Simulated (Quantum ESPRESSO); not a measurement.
LiB under changes of volume

One of the cells (10.775 Å³/atom); the others are scaled copies at fixed shape and fractional positions:

```
B Li
1.0
     4.00970    0.00000    0.00000
    -2.00485    3.47251    0.00000
     0.00000    0.00000    3.09538
B Li
2 2
Direct
  0.00000 0.00000 0.75000
  0.00000 0.00000 0.25000
  0.66667 0.33333 0.75000
  0.33333 0.66667 0.25000
```

The cell comes from a database or a generator and needn't be the stable form of this composition.

```yaml
Program: Quantum ESPRESSO 7.5
Functional: PBE
Potentials_or_basis: SSSP 1.3 efficiency PBE
Cutoff: 748 eV
Density_cutoff: 5987 eV
k_mesh: 8 × 8 × 9
Occupations: fermi-dirac, width 0.05 eV
Spin: no spin polarisation
```

```tsv
volume (Å³/atom)	energy over the lowest point (meV/atom)	pressure (GPa)
10.128	?	?
10.344	6.94	4.4
10.559	2.23	2.5
10.775	0.00	0.7
10.990	0.06	-0.9
11.206	2.21	-2.4
11.421	6.28	-3.8
```

What does the run at 10.128 Å³/atom give?

Energy over the lowest point 14.36 meV/atom; pressure 6.5 GPa.

Worked out: A Birch-Murnaghan fit of order 3 (a polynomial in V^(-2/3)) to the other rows has its minimum at 10.88 Å³/atom with B0 = V·E''(V) = 82 GPa and B' = 3.4 at fixed shape and positions, which overstates the stiffness. It gives 14.39 meV/atom at 10.128 Å³/atom, against the run's 14.36, and -dE/dV = 6.6 GPa, against 6.5.

Energies are extrapolated to zero smearing.

Timing: 7 timed runs behind this (PBE single point; inputs of 4 atoms) needed 20 to 23 s of wall time each (median 21 s), on one thread of Arm Neoverse V1. Launch command: `OMP_NUM_THREADS=1 pw.x -in pw.in > pw.out`. The hosts were shared with other jobs, which can slow a run.
